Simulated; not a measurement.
The system is SrCu2As2.

```xyz
5
Lattice="-2.0928 2.0928 5.4109 2.0928 -2.0928 5.4109 2.0928 2.0928 -5.4109" Properties=species:S:1:pos:R:3 pbc="T T T"
Sr    0.0000    0.0000    0.0000
As    0.0000    0.0000    4.0070
As    0.0000    0.0000    6.8149
Cu    0.0000    2.0928    2.7055
Cu    2.0928    0.0000    2.7055
```

The cell is a database's computed one.

```yaml
Program: an electronic-structure code
Task: relaxation of cell and atoms
Functional: PBEsol
Potentials_or_basis: built-in PAW
Cutoff: "420 eV (not typed: the program's choice for these potentials)"
k_mesh: 7 × 7 × 7
Occupations: fermi-dirac, width 0.05 eV
Spin: no spin polarisation
Hubbard_terms: Cu d U = 3 eV
```

At the start: volume 18.96 Å³/atom.

Q: How do energy, volume and symmetry change on relaxing?

A: It ends after 6 steps and the volume is 18.44 Å³/atom (-2.8 %); space group I4/mmm (No. 139, to 0.05 Å).

The path:
```tsv
step	energy change (eV)	largest force (eV/Å)	volume (Å³)
1	0.0000	0.2210	94.79
2	-0.0241	0.0053	91.76
3	-0.0261	0.0201	92.07
4	-0.0270	0.0139	92.16
5	-0.0270	0.0024	92.18
6	-0.0263	0.0024	92.18
```

Final structure:
```yaml
crystal:
  lattice:
    - [-2.08796, 2.08796, 5.28582]
    - [2.08796, -2.08796, 5.28582]
    - [2.08796, 2.08796, -5.28582]
  atoms:
    - { symbol: Sr, position: [0.00000, 0.00000, 0.00000] }
    - { symbol: As, position: [0.37407, 0.37407, 0.00000] }
    - { symbol: As, position: [0.62593, 0.62593, 0.00000] }
    - { symbol: Cu, position: [0.75000, 0.25000, 0.50000] }
    - { symbol: Cu, position: [0.25000, 0.75000, 0.50000] }
```

Caveat: the plane-wave basis is chosen anew once the cell has moved, so the energies of steps on either side of that aren't comparable; U without spin polarisation on a metal has little footing; the PAW data sets come from PBE, with cores solved anew for the run's functional, which leaves a small shift of forces and pressure; the U is typed as a test and isn't derived for this compound.

Run time: the PBEsol+U cell relaxation behind this (5 atoms in its input) took 52 s of wall time on 2 threads of Arm Neoverse V1, with a peak memory of 0.59 GiB. Launch command: `dft run input.yaml --threads 2 --pin off --max-ram 5632MiB --backend cpu --events-out ev --progress --plain --runs-dir out`. The host was shared with other jobs. The program was a development build.
